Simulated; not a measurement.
Runs of the program on CaAs2Pd2. Symmetry: I4/mmm, No. 139, tetragonal system. Conventional cell: a = 4.310 Å, b = 4.310 Å, c = 10.227 Å, α = 90.00°, β = 90.00°, γ = 90.00°. Around Pd (site symmetry -4m2) lie 4 As at 2.53 Å. Around As (site symmetry 4mm) lie 1 As at 2.46 Å and 4 Pd at 2.53 Å. Ca (site symmetry 4/mmm) is surrounded by 8 As at 3.29 Å and 8 Pd at 3.34 Å. The cell is a database's computed one.

```tsv
level	gap on the mesh (eV)	pressure (GPa)	relaxed volume (Å³/atom)
revPBE+D3(BJ)	-	0.0	18.14
PBEsol+D4	-	0.0	(a)
RPBE+D3(BJ)	none	0.0	15.49
PBEsol+D3(BJ)	-	0.0	17.76
revPBE+D4	-	0.0	18.71
RPBE+D4	none	0.0	(b)
```

Alike in all rows: task relaxation of cell and atoms; potentials or basis built-in PAW; no spin polarisation; cell relaxed; k mesh 9 × 9 × 9; cutoff (eV) 420; smearing fermi-dirac 0.05 eV.

Estimate the missing entries.

(a) 18.18; (b) 18.74.

Caveats: the plane-wave basis is chosen anew once the cell has moved, so the energies of steps on either side of that aren't comparable; the PAW data sets come from PBE, with cores solved anew for the run's functional, which leaves a small shift of forces and pressure; pairwise dispersion overbinds metals, which lowers pressure and volume (some runs); the volume moved by over 15 % (some runs).

A k mesh can miss the band edges, and the runs leave out spin-orbit coupling on As, Pd.

A gap of «none» marks a metal or a gap under the smearing width.

Wall time of the runs with 5 atoms in the input: revPBE+D4 cell relaxation, 19 s; PBEsol+D4 cell relaxation, 21 s; PBEsol+D3(BJ) cell relaxation, 21 s; RPBE+D4 cell relaxation, 22 s; revPBE+D3(BJ) cell relaxation, 27 s; RPBE+D3(BJ) cell relaxation, 34 s. They ran on 2 threads of Intel Xeon 6975P-C (Granite Rapids). Each time covers all that its run computed. The hosts were shared, so the times are rough. The program was a development build.
